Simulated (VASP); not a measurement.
# MoPd (P-6m2) in VASP: further runs, part 2 of 2

VASP 6.6.1. Earlier steps stand in the parts before.

## 7. Equation of state, r2SCAN

This step only gathers the single runs of the series.

Results:

```
Equilibrium volume                        : 15.08 Å³/atom
Bulk modulus at fixed shape and positions : 244 GPa
Pressure derivative of the bulk modulus   : 4.8 (rough: it moves with the points fitted)
```

Energy against volume, from the lowest point:
```tsv
volume (Å³/atom)	energy (meV/atom)
14.470	20.26
14.771	4.95
15.073	0.00
15.374	4.25
15.676	16.71
```

Caveat: the cell was scaled at fixed shape and fractional positions, which overstates the stiffness of a crystal with free parameters, most of all of layers and chains; the PAW data sets were made with another functional, which shifts forces and pressure a little.

Command: `mpirun -np 1 vasp_std > vasp.out`.
